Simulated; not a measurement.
# MnPt, single point

System: MnPt, a measured crystal structure (space group P4/mmm, primitive cell doubled); the cell holds 4 atoms. Source: COD entry 1523307; it may be a high-temperature, high-pressure or metastable form.

Method: DFT, PBE, PAW, plane waves, scalar-relativistic in a development build ahead of 0.2.0.

The input:

```yaml
crystal:
  lattice:
    - [0.0, 2.83, 3.66]
    - [2.83, 0.0, 3.66]
    - [2.83, 2.83, 0.0]
  atoms:
    - { symbol: Pt, position: [0.25, 0.25, 0.25] }
    - { symbol: Pt, position: [0.75, 0.75, 0.75] }
    - { symbol: Mn, position: [0.0, 0.0, 0.0] }
    - { symbol: Mn, position: [0.5, 0.5, 0.5] }
hamiltonian:
  xc: pbe
  pseudopotentials: { kind: paw }
basis:
  ecutwfc: 420
kpoints:
  mp_grid: { grid: [8, 8, 8] }
scf:
  occupations: { method: fermi_dirac, width: 0.05 }
  lower_state_search: "off"
output:
  forces: true
  stress: true
```

Program output, abridged:

```
Pseudopotentials: kind: paw
Pseudopotential: Pt, paw, valence charge 18, recommended cutoff 420 eV (normal), Pt.paw
Pseudopotential: Mn, paw, valence charge 15, recommended cutoff 420 eV (normal), Mn.paw
Functional definition: PBE
Crystal: 4 atoms, lattice volume = 58.625 Å³
Basis set: ecut = 420 eV, 1129 PW (Γ), exchange–correlation on 64×64×54 points (8 copies of the dense FFT grid, shifted against one another)
Bands: 40, of which v1, the nominal top of the filled ones, is band 33 counted from 1 (32 counted from 0)
Symmetry: 32 space group operations
Space group: P4/mmm (ITA 123), of the structure as read, at distance tolerance 3.9e-5 Å
k-points: 59 of 512
Non-local potential: Pt, projectors of the file, l = 0: 3, l = 1: 2, l = 2: 2, l = 3: 1
Non-local potential: Mn, projectors of the file, l = 0: 3, l = 1: 2, l = 2: 3, l = 3: 1
Initial density: superposition of atomic densities (neutral atoms: chi_scale 0, normalization atom), corrected by the library's trained network
Initial wavefunctions: pseudopotential atomic-orbital guess
Functional: x = pbe(κ = 0.804, μ = 0.2195149727645171), c = pbe(β = 0.06672455060314922)
SCF iter   1: F=—  HF=-32843.086986 eV  |F-HF|=—  |Δ(HF+E_count)|=         —  Δρ=7.50e-3  dr2=4.05e-2  ethr=1.77e-3  ⟨swp⟩=4.8  Hψ=7236  notcnv=0
preconditioner: auto → Kerker (q_TF=auto, 2.783 Å⁻¹)  [metal: Δε(μ)=0.013 eV  Ē_g=4.588 eV  σ=0.050 eV  W_gap=0.06  n_scr=14 (ndim 8)  ℏωp=28.3 eV  f_vac=0.000  D(μ)=11.32/eV (n_scr^D=202)]
SCF iter   2: F=—  HF=-32843.087654 eV  |F-HF|=—  |Δ(HF+E_count)|=   6.68e-4  Δρ=3.37e-3  dr2=8.83e-3  ethr=6.13e-5  ⟨swp⟩=1.6  Hψ=2978  notcnv=0
SCF iter   3: F=—  HF=-32843.087580 eV  |F-HF|=—  |Δ(HF+E_count)|=   7.45e-5  Δρ=1.35e-3  dr2=5.74e-4  ethr=1.34e-5  ⟨swp⟩=1.0  Hψ=2361  notcnv=0
SCF iter   4: F=—  HF=-32843.087531 eV  |F-HF|=—  |Δ(HF+E_count)|=   4.82e-5  Δρ=3.54e-4  dr2=5.15e-5  ethr=8.70e-7  ⟨swp⟩=1.5  Hψ=2400  notcnv=0
SCF iter   5: F=—  HF=-32843.087531 eV  |F-HF|=—  |Δ(HF+E_count)|=   9.72e-7  Δρ=9.55e-5  dr2=3.01e-6  ethr=7.81e-8  ⟨swp⟩=2.5  Hψ=4134  notcnv=0
SCF iter   6: F=—  HF=-32843.087530 eV  |F-HF|=—  |Δ(HF+E_count)|=   5.27e-8  Δρ=3.61e-5  dr2=1.00e-6  ethr=4.56e-9  ⟨swp⟩=2.6  Hψ=3989  notcnv=0
SCF iter   7: F=-32843.087530 eV  HF=-32843.087530 eV  |F-HF|=4.65e-8  |Δ(HF+E_count)|=   6.12e-8  Δρ=8.83e-6  dr2=6.26e-8  ethr=1.52e-10  ⟨swp⟩=3.0  Hψ=8798  notcnv=0
SCF 1 converged in 7 iterations: F = -32843.087530 eV  dr2 = 6.26e-8
  greatest PAW one-centre occupation: 1.000 electrons in one spin orbital (limit 2), on the Pt atom at site 1 (counted from 0), in its partial waves of l = 0
SCF converged after 7 iterations
Free energy (F): -32843.087530 eV
Harris-Foulkes:  -32843.087530 eV  (|F-HF|=4.65e-8)
Internal energy: -32842.996019 eV  (E = F + TS)
E sigma→0 (E₀):  -32843.041775 eV
Entropy (-TS):   -0.091511 eV (-22.878 meV/atom)
Fermi energy:    19.241500 eV
--- Per-component energies (eV) ---
  E_band       = -758.078925
  E_kinetic    = 1876.966714
  E_local      = -6653.844476  (includes V_loc(G=0)·N_el)
  E_nonlocal   = 877.497257
  E_hartree    = 2603.028591
  E_xc         = -749.145137
  E_vxc        = -894.337929  (∫ρ·V_xc dr)
  E_paw        = -21504.407847  (= ΣΔE_a)
  E_vpaw       = -1170.413856  (= ΣTr[D̂ρ^β])
  E_aug_tail   = 0.000360  (compensation charges beyond the density's cutoff)
  E_ewald      = -9293.091481
  E_smearing   = -0.091511  (= −TS)
  E_closure    = 0.000000  (closes the sum)
  Σ components = -32843.087530   (vs F -32843.087530, Δ=0.00e0)
--- Forces (eV/Å), atoms counted from 1 ---
  atom   1  Pt     0.00000000     0.00000000     0.00000000
  atom   2  Pt     0.00000000     0.00000000     0.00000000
  atom   3  Mn     0.00000000     0.00000000     0.00000000
  atom   4  Mn     0.00000000     0.00000000    -0.00000000
  max |Σ_I F_I| component: 5.05e-29 eV/Å
--- Stress (GPa, compression-positive) ---
      -25.560310       0.000000       0.000000
        0.000000     -25.560310      -0.000000
        0.000000       0.000000     -10.019270
  P = ⅓ Tr σ = -20.3800 GPa (-203.800 kbar)
```

Among 13 converged runs of this cell from various starts and settings, this end is 595 meV/atom above the lowest found (antiferromagnetic, site moments Mn3 -3.64, Mn4 3.64 μB, total 0.00 μB per cell, no gap on the k-mesh).

The run took 5.1 s on 2 threads of Intel(R) Xeon(R) Platinum 8375C CPU @ 2.90GHz (shared host), peak memory 0.47 GiB.
